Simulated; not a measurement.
# Response of ScS to small distortions

```yaml
crystal:
  lattice:
    - [0.00000, 2.58300, 2.58300]
    - [2.58300, 0.00000, 2.58300]
    - [2.58300, 2.58300, 0.00000]
  atoms:
    - { symbol: Sc, position: [0.50000, 0.50000, 0.50000] }
    - { symbol: S, position: [0.00000, 0.00000, 0.00000] }
```

Atom numbers follow the list: Sc1, S2.

The geometry is COD entry 1539525, unchecked; take it as a test cell.

Spin polarisation is left out, and whether a magnetic state lies lower isn't shown here.

These are results of DFT, LDA, all-electron LAPW, scalar-relativistic, not measurements.

Settings: a Γ-centred 10×10×10 k mesh, Fermi–Dirac smearing of 0.02 eV, basis error target 0.25 meV/atom, no spin polarisation.

The unchanged cell is at -4.33 GPa.

In a metal, stresses and small energies carry noise from the k mesh.

x, y and z are the Cartesian axes of the cell as listed; fractional coordinates follow a strain, and an engineering shear is twice the off-diagonal strain component.

One change gave: energy change +2 meV/atom; stress change (xx, yy, zz, yz, xz, xy) 0.03, 0.03, 0.03, -0.81, -0.81, -0.81 GPa, compression positive. Which change was it?
A. equal xy, yz and zx engineering shear strains of -2 %
B. equal xy, yz and zx engineering shear strains of -1 %
C. equal xy, yz and zx engineering shear strains of +2 %
D. equal xy, yz and zx engineering shear strains of +1 %

C. For equal xy, yz and zx engineering shear strains of -2 %: energy change +3 meV/atom; stress change (xx, yy, zz, yz, xz, xy) 0.04, 0.04, 0.04, 0.83, 0.83, 0.83 GPa, compression positive. For equal xy, yz and zx engineering shear strains of -1 %: energy change under 1 meV/atom; stress change (xx, yy, zz, yz, xz, xy) 0.01, 0.01, 0.01, 0.41, 0.41, 0.41 GPa, compression positive. For equal xy, yz and zx engineering shear strains of +1 %: energy change under 1 meV/atom; stress change (xx, yy, zz, yz, xz, xy) 0.01, 0.01, 0.01, -0.41, -0.41, -0.41 GPa, compression positive.

Cost: 5 timed runs behind this (inputs of 2 atoms) took 17 to 19 s of wall time each (median 19 s), on one thread of Arm Neoverse V2 or Intel Xeon Platinum 8488C (Sapphire Rapids). Launch command: `dft run input.yaml --threads 1 --pin off --max-ram 3072MiB --backend cpu --events-out ev --progress --plain --runs-dir out`. The hosts were shared with other jobs. The program was a development build.
